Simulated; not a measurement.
## AlGaN2 (P3m1), a sublattice moved along a line

These are results of an electronic-structure code, DFT r2SCAN, scalar-relativistic, plane waves, PAW, not measurements. Settings: plane waves to 500 eV, k-mesh 12×12×6 (Γ-centred), Gaussian smearing 0.05 eV. No spin polarisation. Energies are free energies at this smearing, counted from the undisturbed cell; pressure is positive in compression.

The starting cell (as given, not relaxed at this level; it stands at -0.4 GPa, and it needn't be the usual structure):

```xyz
4
Lattice="3.1453 0.0000 0.0000 -1.5726 2.7239 0.0000 0.0000 0.0000 5.0969" Properties=species:S:1:pos:R:3 pbc="T T T"
Al    3.1453    0.0000    5.0931
Ga    1.5726    0.9080    2.5340
N     1.5726    0.9080    0.5699
N     3.1453    0.0000    3.2017
```

Every N atom is moved by x along the Cartesian unit vector (-0.826, -0.477, -0.301); the cell and all other atoms stay fixed.

| x (Å) | ΔE (meV/cell) | force along x on the moved atoms (eV/Å) | pressure (GPa) | gap on the mesh (eV) |
| --- | --- | --- | --- | --- |
| -0.2000 | 501.4 | 4.76 | 3.8 | 3.07 |
| -0.1500 | 289.6 | 3.70 | 2.0 | 3.15 |
| -0.1000 | ? | 2.57 | 0.7 | ? |
| -0.0500 | 34.3 | 1.34 | -0.1 | 3.30 |
| 0.0000 | 0.0 | 0.01 | -0.4 | 3.37 |
| 0.0500 | 35.6 | -1.45 | -0.1 | 3.30 |
| 0.1000 | 148.0 | ? | ? | 3.21 |
| 0.1500 | 346.0 | ? | 2.5 | ? |
| 0.1750 | 480.2 | -5.87 | 3.6 | 3.08 |
| 0.2000 | 639.9 | -6.92 | 4.9 | 3.05 |

Question: Give the withheld values.

Answer: ΔE (meV/cell) at x (Å) = -0.1000: 132.5; gap on the mesh (eV) at x (Å) = -0.1000: 3.23; force along x on the moved atoms (eV/Å) at x (Å) = 0.1000: -3.07; pressure (GPa) at x (Å) = 0.1000: 0.8; force along x on the moved atoms (eV/Å) at x (Å) = 0.1500: -4.88; gap on the mesh (eV) at x (Å) = 0.1500: 3.12.

Cost: 10 of the runs behind this (r2SCAN single point; inputs of 4 atoms) took 22 to 35 s of wall time each (median 28 s), on one thread of Arm Neoverse V2 or Intel Xeon at 2.7 GHz. Launch command: `dft run input.yaml --threads 1 --pin off --max-ram 2560MiB --backend cpu --events-out ev --progress --plain --runs-dir out`. The hosts were shared with other jobs. The program was a development build.
